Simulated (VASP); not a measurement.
TaSeS:

```xyz
3
Lattice="3.4333 0.0000 0.0000 -1.7167 2.9733 0.0000 0.0000 0.0000 6.3999" Properties=species:S:1:pos:R:3 pbc="T T T"
Ta    0.0000    0.0000    0.0678
Se    1.7167    0.9911    4.7610
S     0.0000    1.9822    1.5712
```

The cell comes from a database or a generator and needn't be the stable form of this composition.

```yaml
Program: VASP 6.6.1
Task: relaxation of cell and atoms
Functional: r2SCAN
Dispersion: D4
Potentials_or_basis: VASP PAW PBE potentials, release 64 (Ta_pv, Se, S)
Cutoff: 600 eV
k_mesh: 9 × 9 × 4
Occupations: gaussian, width 0.05 eV
Spin: no spin polarisation
```

At the start: pressure -2.4 GPa; volume 21.78 Å³/atom.

Task: How do energy, volume and symmetry change on relaxing?

Result: Over 19 steps the energy falls by 6.0 meV/atom and the volume is 21.16 Å³/atom (-2.8 %); space group P3m1 (No. 156, to 0.05 Å).

Step by step:
```
step  energy change (eV)  largest force (eV/Å)  pressure (GPa)  volume (Å³)
   1              0.0000                0.4554           -2.44        65.33
   2              0.0286                0.8545            5.41        62.25
   3             -0.0146                0.0044            0.23        64.17
   4             -0.0146                0.0082            0.28        64.15
   5             -0.0163                0.0438            0.02        64.33
   6             -0.0164                0.0558           -0.07        64.39
   7             -0.0167                0.0405           -0.10        64.33
   8             -0.0170                0.0905           -0.19        64.14
   9             -0.0171                0.0844           -0.15        64.09
  10             -0.0174                0.0662           -0.05        63.94
  11             -0.0177                0.0514            0.17        63.65
  12             -0.0177                0.0523            0.22        63.57
  13             -0.0179                0.0174            0.08        63.54
  14             -0.0179                0.0169            0.01        63.53
  15             -0.0179                0.0188           -0.01        63.53
  16             -0.0179                0.0201           -0.02        63.52
  17             -0.0179                0.0124           -0.04        63.51
  18             -0.0179                0.0124           -0.05        63.47
  19             -0.0179                0.0041           -0.01        63.49
```

Final structure:
```cif
data_structure
_symmetry_space_group_name_H-M 'P 1'
_symmetry_Int_Tables_number 1
_cell_length_a 3.4339
_cell_length_b 3.4339
_cell_length_c 6.2171
_cell_angle_alpha 90.000
_cell_angle_beta 90.000
_cell_angle_gamma 120.000
_cell_volume 63.49
loop_
_atom_site_label
_atom_site_type_symbol
_atom_site_fract_x
_atom_site_fract_y
_atom_site_fract_z
_atom_site_occupancy
Ta1 Ta 0.00000 0.00000 0.01069 1
Se1 Se 0.66667 0.33333 0.74146 1
S1 S 0.33333 0.66667 0.24784 1
```

Caveat: the PAW data sets were made with another functional, which shifts forces and pressure a little.

The r2SCAN+D4 cell relaxation behind this (3 atoms in its input) took 20 min on one MPI rank of Intel Xeon Platinum 8488C (Sapphire Rapids). Command: `mpirun -np 1 vasp_std > vasp.out`. The host was shared, so the time is rough.
